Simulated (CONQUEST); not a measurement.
The system is PtSe2 (Sudovikovite).

```
Pt Se
1.0
     3.72400    0.00000    0.00000
     0.00000    5.06200    0.00000
     0.00000    0.00000    6.45016
Pt Se
2 4
Direct
  0.00000 0.00000 0.00000
  0.50000 0.00000 0.50000
  0.00000 0.75000 0.33333
  0.50000 0.75000 0.83333
  0.00000 0.25000 0.66667
  0.50000 0.25000 0.16667
```

| Item | Value |
| --- | --- |
| Program | CONQUEST 1.3 |
| Task | single point |
| Functional | PBE |
| Potentials or basis | PseudoDojo NC PBE, SZ, grid cutoff 120 Ha |
| k mesh | 7 × 5 × 4 |
| Occupations | fermi-dirac, width 0.05 eV |
| Spin | no spin polarisation |

On this cell: pressure 23.5 GPa; largest force 2.856 eV/Å; band gap on the k mesh none (metal or under the smearing width).

The same run follows on a disturbed copy (atoms moved at random, drawn with an rms of 0.05 Å):

```xyz
6
Lattice="3.7240 0.0000 0.0000 0.0000 5.0620 0.0000 0.0000 0.0000 6.4502" Properties=species:S:1:pos:R:3 pbc="T T T"
Pt    0.0632    0.0334    0.0365
Pt    1.9252    0.0334    3.2616
Se    0.0230    3.7459    2.0974
Se    1.8850    3.7459    5.3225
Se    1.8208    1.2468    1.0720
Se    3.6828    1.2468    4.2970
```

Problem. What changes?

Solution. The energy (extrapolated to zero smearing) moves by +38.7 meV/atom; pressure 23.6 GPa; largest force 4.006 eV/Å; band gap on the k mesh none (metal or under the smearing width).

Forces on the atoms (eV/Å):
```
Pt  -2.032 -1.663 -1.757
Pt  -2.032 -1.663 -1.757
Se   0.389 -1.899  1.055
Se   0.389 -1.899  1.055
Se   1.601  3.595  0.752
Se   1.601  3.595  0.752
```

Stress tensor (GPa, compression positive):
```
24.95  3.39  2.30
 3.39 20.17 -1.05
 2.30 -1.05 25.69
```

Caveats: the atomic basis is small; the basis of atomic orbitals isn't converged, which shifts pressures, moduli and gaps; the box holds several primitive cells, so bands are folded and the points are those of the box's own zone (some runs); so large a pressure means that the cell lies far from this level's equilibrium, or that cutoff or potentials fall short (some runs); forces of over 1 eV/Å show positions far from the minimum, so gaps and moduli don't describe the material at rest (some runs).

Cost: of two timed runs behind this (PBE single point), the shorter needed 14 s of wall time and the longer 17 s, on one thread of AMD EPYC 9B45 (Zen 5). Launch command: `Conquest`. The hosts were shared, so the times are rough.
